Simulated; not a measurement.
Input, command and steps of a relaxation.

```yaml
crystal:
  lattice:
    - [3.382918361, 0.0, 0.0]
    - [0.0, 3.2597538576, 0.0]
    - [0.0, 0.0, 3.2597538576]
  atoms:
    - { symbol: Sc, position: [0.5, 0.5, 0.5] }
    - { symbol: Pt, position: [0.0, 0.0, 0.0] }
basis:
  ecutwfc: 500
kpoints:
  mp_grid: { grid: [12, 12, 12] }
hamiltonian:
  xc: r2scan
scf:
  occupations: { method: gaussian, width: 0.1 }
output:
  forces: true
  stress: true
  eigenvalues: true
relax:
  adjacent_minimum: "off"
  f_tol: 0.008
  max_steps: 40
  cell: { stress_tol: 0.015, fix: [a, angles] }
```

```bash
dft run input.yaml --threads 1 --pin off --max-ram 1331MiB --backend cpu --events-out ev --progress --plain --runs-dir out
```

The calculation used DFT r2SCAN, scalar-relativistic, plane waves, PAW.

Of 5 frames 4 are shown, positions in Å and forces in eV/Å; the SCF threshold varies from step to step. Steps run on the plane waves of an earlier cell, with a Pulay correction in the pressure. The basis is chosen afresh for the last frame, the zero of the energies, and at times for earlier ones too; energy and pressure step there, also at an unchanged geometry. The mark taken_back stands on steps that the optimiser undid.

```xyz
2
Lattice="3.3829 0.0000 0.0000 0.0000 3.2598 0.0000 0.0000 0.0000 3.2598" Properties=species:S:1:pos:R:3:forces:R:3 pbc="T T T" step=1 free_energy_over_end_meV_per_atom=0.70 pressure_GPa=-2.04
Sc    1.6915    1.6299    1.6299    0.0000    0.0000    0.0000
Pt    0.0000    0.0000    0.0000    0.0000    0.0000    0.0000
2
Lattice="3.3829 0.0000 0.0000 0.0000 3.2191 0.0000 0.0000 0.0000 3.2191" Properties=species:S:1:pos:R:3:forces:R:3 pbc="T T T" step=2 free_energy_over_end_meV_per_atom=2.10 pressure_GPa=1.64 taken_back
Sc    1.6915    1.6096    1.6096    0.0000    0.0000    0.0000
Pt    0.0000    0.0000    0.0000    0.0000    0.0000    0.0000
2
Lattice="3.3829 0.0000 0.0000 0.0000 3.2457 0.0000 0.0000 0.0000 3.2457" Properties=species:S:1:pos:R:3:forces:R:3 pbc="T T T" step=3 free_energy_over_end_meV_per_atom=-0.09 pressure_GPa=-0.82
Sc    1.6915    1.6228    1.6228    0.0000    0.0000    0.0000
Pt    0.0000    0.0000    0.0000    0.0000    0.0000    0.0000
2
Lattice="3.3829 0.0000 0.0000 0.0000 3.2453 0.0000 0.0000 0.0000 3.2453" Properties=species:S:1:pos:R:3:forces:R:3 pbc="T T T" step=5 free_energy_over_end_meV_per_atom=0.00 pressure_GPa=-0.78
Sc    1.6915    1.6226    1.6226    0.0000    0.0000    0.0000
Pt    0.0000    0.0000    0.0000    0.0000    0.0000    0.0000
```

Spin–orbit coupling is left out, which can shift energies with elements as heavy as these.

Run time: the r2SCAN cell relaxation behind this (2 atoms in its input) took 1.7 min of wall time on one thread (processor not recorded). The program was a development build.
